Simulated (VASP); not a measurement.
The system is GeSe.

```xyz
8
Lattice="10.7900 0.0000 0.0000 0.0000 3.8200 0.0000 0.0000 0.0000 4.3800" Properties=species:S:1:pos:R:3 pbc="T T T"
Se    1.5969    0.9550    2.2031
Se    6.9919    0.9550    4.3669
Se    3.7981    2.8650    0.0131
Se    9.1931    2.8650    2.1769
Ge    9.4844    0.9550    0.4643
Ge    4.0894    0.9550    1.7257
Ge    6.7006    2.8650    2.6543
Ge    1.3056    2.8650    3.9157
```

| Property | Result |
| --- | --- |
| Program | VASP 6.6.1 |
| Task | relaxation of cell and atoms |
| Functional | PBE |
| Potentials or basis | VASP PAW PBE potentials, release 54 (Se, Ge) |
| Cutoff | 580 eV |
| k mesh | 3 × 7 × 6 |
| Occupations | fermi-dirac, width 0.05 eV |
| Spin | no spin polarisation |

At the start: pressure 3.5 GPa; volume 22.57 Å³/atom.

Problem. Where does the relaxation end?

Solution. Over 29 steps the energy falls by 17.2 meV/atom and the volume is 24.60 Å³/atom (+9.0 %); space group Pnma (No. 62, to 0.05 Å).

The path:
```
step  energy change (eV)  largest force (eV/Å)  pressure (GPa)  volume (Å³)
   1              0.0000                0.2976            3.54       180.53
   2             -0.0891                0.3444           -1.15       193.89
   3             -0.1089                0.1810            0.12       189.68
   4             -0.1165                0.1429            0.11       190.48
   5             -0.1251                0.0719            0.10       192.40
   6             -0.1253                0.0684            0.10       192.68
   7             -0.1289                0.0482            0.00       193.73
   8             -0.1309                0.0385           -0.13       195.19
   9             -0.1335                0.0257           -0.05       195.46
  10             -0.1356                0.0245            0.08       195.88
  11             -0.1358                0.0285            0.13       196.06
  12             -0.1361                0.0165           -0.04       196.77
  13             -0.1361                0.0134           -0.02       196.66
  14             -0.1361                0.0138           -0.01       196.62
  15             -0.1361                0.0136            0.00       196.64
  16             -0.1362                0.0117           -0.01       196.67
  17             -0.1364                0.0112           -0.03       196.78
  18             -0.1365                0.0186           -0.07       197.00
  19             -0.1365                0.0186           -0.06       197.00
  20             -0.1366                0.0189           -0.06       197.00
  21             -0.1367                0.0197           -0.05       197.00
  22             -0.1369                0.0214           -0.03       196.99
  23             -0.1372                0.0257            0.01       196.98
  24             -0.1372                0.0369            0.09       196.95
  25             -0.1373                0.0304            0.04       196.97
  26             -0.1375                0.0190            0.00       197.07
  27             -0.1376                0.0116           -0.04       197.16
  28             -0.1376                0.0108           -0.03       197.06
  29             -0.1377                0.0079            0.02       196.78
```

Final structure:
```
CELL_PARAMETERS angstrom
11.23732 0.00000 0.00000
0.00000 3.89610 0.00000
0.00000 0.00000 4.49450
ATOMIC_POSITIONS crystal
Se 0.14692 0.25000 0.49968
Se 0.64692 0.25000 0.00032
Se 0.35308 0.75000 0.99968
Se 0.85308 0.75000 0.50032
Ge 0.87261 0.25000 0.11558
Ge 0.37261 0.25000 0.38442
Ge 0.62739 0.75000 0.61558
Ge 0.12739 0.75000 0.88442
```

Caveat: this functional lacks dispersion, which binds the layers, so the pressure and a relaxed spacing across them are unreliable.

Time and hardware: the PBE cell relaxation behind this (8 atoms in its input) took 22 min on one MPI rank of Intel Xeon Platinum 8488C (Sapphire Rapids). Launch command: `mpirun -np 1 vasp_std > vasp.out`. The host was shared with other jobs, which can slow a run.
